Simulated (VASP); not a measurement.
Here is a VASP 6.6.1 calculation.

File INCAR:

```
SYSTEM = As2Ru
PREC = Accurate
ENCUT = 600
EDIFF = 1E-6
ISMEAR = 0
SIGMA = 0.03
LREAL = .FALSE.
LASPH = .TRUE.
NELM = 80
ALGO = Normal
ISIF = 3
LWAVE = .FALSE.
LCHARG = .FALSE.
METAGGA = R2SCAN
LMIXTAU = .TRUE.
IBRION = 2
NSW = 90
EDIFFG = -0.01
KPAR = 2
```

KPOINTS

```
Automatic mesh
0
G
  6 6 10
  0 0 0
```

POSCAR

```
As2Ru
1.0
    5.4279000000      0.0000000000      0.0000000000
    0.0000000000      6.1834000000      0.0000000000
    0.0000000000      0.0000000000      2.9685000000
As Ru
4 2
Direct
    0.1700000000      0.3666000000      0.0000000000
    0.8300000000      0.6334000000      0.0000000000
    0.6700000000      0.1334000000      0.5000000000
    0.3300000000      0.8666000000      0.5000000000
    0.0000000000      0.0000000000      0.0000000000
    0.5000000000      0.5000000000      0.5000000000
```

Potentials or basis: VASP PAW PBE potentials, release 64 (As, Ru_pv).

Command:

```sh
$ cat potpaw_PBE.64/As/POTCAR potpaw_PBE.64/Ru_pv/POTCAR > POTCAR
$ mpirun -np 2 vasp_std > vasp.out
```

Question: Estimate the relaxed cell.

Answer: a = 5.434 Å, b = 6.204 Å, c = 3.003 Å, α = 90.00°, β = 90.00°, γ = 90.00°.

Question: What does it give for the relaxed volume?

Answer: 16.87 Å³/atom.

Question: What does it give for the band gap on the k mesh?

Answer: 0.71 eV, indirect (least direct gap 1.06 eV).

Stress tensor (GPa, compression positive):
```
 0.05  0.00  0.00
 0.00 -0.04  0.00
 0.00  0.00 -0.01
```

Caveat: the PAW data sets were made with another functional, which shifts forces and pressure a little. A k mesh can miss the band edges.

The r2SCAN cell relaxation behind this (6 atoms in its input) took 38 min (wall time) on 2 MPI ranks of Intel Xeon Platinum 8259CL (Skylake/Cascade Lake). The host was shared, so the time is rough.
